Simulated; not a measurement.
# CsCl: energy along a strain

CsCl, Fm-3m, a = 7.014 Å. This isn't the usual stable structure of the compound. The program: r2SCAN, PAW, 500 eV, Γ-centred 6×6×6 mesh on 2 atoms, Gaussian smearing 0.05 eV; no spin polarisation. Cell vectors (Å): 0.000 3.507 3.507; 3.507 0.000 3.507; 3.507 3.507 0.000. The cell is strained by x per cent times the pattern (1 0 0 0 0 0) in the order xx yy zz yz xz xy (engineering shears), with fractional coordinates held. y is the free energy over the start, V0 = 43.130 Å³/atom.

```
x (%) y (meV/atom)
-2.00          1.73
-1.50          0.90
-1.00             ?
-0.50          0.05
 0.00          0.00
 0.50          0.17
 1.00          0.54
 1.50          1.11
 1.75          1.46
 2.00          1.85
```

Task: Fit y = c1 x + c2 x² + c3 x³ to the other rows, get the stiffness along the pattern, and predict the missing energy.

Result: Least squares on the rows shown. y = 0.1202 x + 0.4472 x² − 0.02253 x³. The clamped-ion stiffness p·C·p = 2 × 4.472 eV × 160.2 / 43.130 Å³ = 33 GPa, which is C11 in these axes; c1 is there for the stress left in the start, which by itself gives a slope of 0.12 meV/atom per %. At x = -1.00 the fit asked for gives 0.35 meV/atom. The run gave 0.35 meV/atom, the same to the digits shown.

Time and hardware: 10 of the runs behind this (r2SCAN single point; inputs of 2 atoms) needed 4 to 7 s of wall time each (median 6.5 s), on one thread (processor not recorded). The program was a development build.
